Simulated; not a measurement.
# Electric field gradients in FeBiO3

The cell is a structure deposited in the COD whose atoms were relaxed with PBE, the cell held.

Space group R3c:H (No. 161); a = 5.5797, c = 13.8721 Å, γ = 120.00°.

```
site  Wyckoff  site symmetry       x       y       z
  Fe       6a             3.  0.0000  0.0000  0.2159
  Bi       6a             3.  0.0000  0.0000  0.9964
   O      18b              1  0.7729  0.6797  0.6212
```

One atom of each set is listed; the run and its k-mesh use a cell of 10 atoms with edges of 5.64, 5.64, 5.64 Å.

Computed with an electronic-structure code: DFT, PBE, plane waves and PAW, scalar-relativistic, collinear spin, 420 eV cutoff, Γ-centred 8×8×8 k-points, Fermi–Dirac smearing 0.05 eV. Start moments as typed (μB): 5 on each Fe, none on the rest. The program fits them to the shells of the files, so those used differ somewhat.

Conventions: |V_zz| ≥ |V_yy| ≥ |V_xx|, η = (V_xx − V_yy)/V_zz, C_Q = eQV_zz/h. ν_Q = 3|C_Q|/[2I(2I − 1)].

²⁰⁹Bi: I = 9/2, Q = -516.0 mb; O-17: I = 5/2, Q = -25.58 mb. Quadrupole moments are those of Pyykkö's year-2017 table.

(1) What field gradients does the calculation give at each kind of site?

## Answers

(1) 

```json
{"site": "Bi", "atoms": "2", "first shell": "6 O at 2.35–2.49 Å", "C_Q (MHz)": "178", "η": "0.00", "ν_Q (MHz)": "7.42"}
{"site": "O", "atoms": "6", "first shell": "2 Fe at 1.98–2.06 Å, 2 Bi at 2.35–2.49 Å; also 1 Bi at 3.22 Å", "C_Q (MHz)": "2.34", "η": "0.87", "ν_Q (MHz)": "0.352"}
```

An axis of threefold or higher order runs through Bi, so V_zz lies along it and η is zero.

Fe has no stable isotope with a ground-state quadrupole moment in the table, so these sites are left out.

Runs of this kind can end above the lowest electronic state. With no gap above 0.1 eV, as in a metal, the gradients can converge slowly in k. Spin–orbit coupling is left out, which by the program's warning shifts gradients at and beside heavy atoms such as Bi by some per cent, and by up to a factor of two. Semilocal functionals can leave a metal where correlation in the d or f shell opens a gap in the real compound, and that would change the values at and beside Fe. Measured BiFeO3 orders antiferromagnetically, but in this run all moments are parallel, as the start or the cell imposes: fields and spin densities carried over to other atoms belong to this order alone, and gaps, moments and gradients can differ too.

Cost: the run behind this (10 atoms in its input) needed 2.2 min of wall time on 4 threads of Intel Xeon Platinum 8488C (Sapphire Rapids), with a peak memory of 1.3 GiB. Command: `dft run input.yaml --threads 4 --pin off --max-ram 8192MiB --backend cpu --events-out ev --progress --plain --runs-dir out`. The host was shared, and the program was a development build.
